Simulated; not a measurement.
Level of theory: DFT, r2SCAN, PAW with the program's default frozen-core files, scalar-relativistic.

Each compound is held at the geometry listed; prototypes and MP cells needn't be known phases (conventional cell, sites, settings):

CaAlSiH: P3m1, a = 4.14 Å, b = 4.14 Å, c = 4.70 Å, α = 90.00°, β = 90.00°, γ = 120.00°; Ca 1a (0.000 0.000 0.000), Al 1c (0.667 0.333 0.457), Si 1b (0.333 0.667 0.566), H 1c (0.667 0.333 0.084); MP-relaxed cell mp-568177; 8×8×6 k mesh, smearing 0.02 eV, no spin
SrAlGeH: P3m1, a = 4.27 Å, b = 4.27 Å, c = 4.97 Å, α = 90.00°, β = 90.00°, γ = 120.00°; Sr 1b (0.333 0.667 0.005), Al 1a (0.000 0.000 0.458), Ge 1c (0.667 0.333 0.561), H 1a (0.000 0.000 0.105); MP-relaxed cell mp-980057; 7×7×6 k mesh, smearing 0.02 eV, no spin
ZrH2: I4/mmm, a = 3.53 Å, b = 3.53 Å, c = 4.41 Å, α = 90.00°, β = 90.00°, γ = 90.00°; Zr 2a (0.000 0.000 0.000), H 4d (0.000 0.500 0.250); MP-relaxed cell mp-24286; 16×16×16 k mesh, smearing 0.08 eV, no spin
YHSe: P-6m2, a = 3.84 Å, b = 3.84 Å, c = 3.92 Å, α = 90.00°, β = 90.00°, γ = 120.00°; Y 1a (0.000 0.000 0.000), H 1c (0.333 0.667 0.000), Se 1f (0.667 0.333 0.500); MP-relaxed cell mp-28797; 7×7×6 k mesh, smearing 0.01 eV, no spin
BaGaSnH: P3m1, a = 4.61 Å, b = 4.61 Å, c = 5.40 Å, α = 90.00°, β = 90.00°, γ = 120.00°; Ba 1b (0.333 0.667 0.000), Ga 1a (0.000 0.000 0.413), Sn 1c (0.667 0.333 0.541), H 1a (0.000 0.000 0.090); MP-relaxed cell mp-1018094; 9×9×7 k mesh, smearing 0.05 eV, no spin

Semilocal functionals give too small gaps and can close them; gaps under 0.4 eV may also close off the mesh.

No spin–orbit coupling, which matters for the heavy atoms here.

The table gives the Bader charge on H.

```
      compound   charge      gap
CaAlSiH (P3m1)  -0.85 e  0.60 eV
SrAlGeH (P3m1)  -0.85 e  1.02 eV
 ZrH2 (I4/mmm)  -0.80 e     none
  YHSe (P-6m2)        ?  2.06 eV
BaGaSnH (P3m1)        ?  0.39 eV
```

(1) Fill in "charge" for the row "YHSe (P-6m2)".

(2) What belongs in the row "BaGaSnH (P3m1)", column "charge"?

Answers

(1) -0.64 e.

(2) -0.57 e.

Timing: 5 timed runs behind this (inputs of 3 to 4 atoms) took 21 to 86 s of wall time each (median 47 s), on one thread of Arm Neoverse V2 (where recorded). Some hosts were shared, so the times are rough. The program was a development build.
